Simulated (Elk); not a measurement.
**CdS (Hawleyite) under changes of volume**

One of the cells (24.808 Å³/atom); the others are scaled copies at fixed shape and fractional positions:

```
Cd S
1.0
     0.00000    2.91650    2.91650
     2.91650    0.00000    2.91650
     2.91650    2.91650    0.00000
Cd S
1 1
Direct
  0.00000 0.00000 0.00000
  0.75000 0.75000 0.75000
```

```yaml
Program: Elk 11.2.3 (patched build)
Functional: PBEsol
Potentials_or_basis: APW+lo converged
rgkmax: 10
k_mesh: 8 × 8 × 8
Occupations: fermi-dirac, width 0.05 eV
Spin: no spin polarisation
```

```tsv
volume (Å³/atom)	energy over the lowest point (meV/atom)	gap on the mesh (eV)
23.319	16.80	1.12
23.815	6.68	1.08
24.312	?	?
24.808	0.00	1.00
25.304	2.49	0.96
25.800	8.35	0.92
26.296	17.19	0.88
```

Question: What does the run at 24.312 Å³/atom give?

Answer: Energy over the lowest point 1.25 meV/atom; gap on the mesh 1.04 eV.

Worked out: A Birch-Murnaghan fit of order 3 (a polynomial in V^(-2/3)) to the other rows has its minimum at 24.72 Å³/atom with B0 = V·E''(V) = 61 GPa and B' = 4.6. It gives 1.24 meV/atom at 24.312 Å³/atom, against the run's 1.25. A straight line through the other rows of the gap, of slope -1.99 eV per unit of ln V (its deformation potential), gives 1.04 eV, against the run's 1.04.

Energies are extrapolated to zero smearing.

Caveats: some core charge leaks from the spheres.

Spin-orbit coupling on Cd is left out.

Time and hardware: 7 timed runs behind this (PBEsol equation of state; inputs of 2 atoms) took 2.4 to 3 min of wall time each (median 2.8 min), on 2 threads of Arm Neoverse V2. Launch command: `OMP_NUM_THREADS=2 elk`. The hosts were shared with other jobs, which can slow a run.
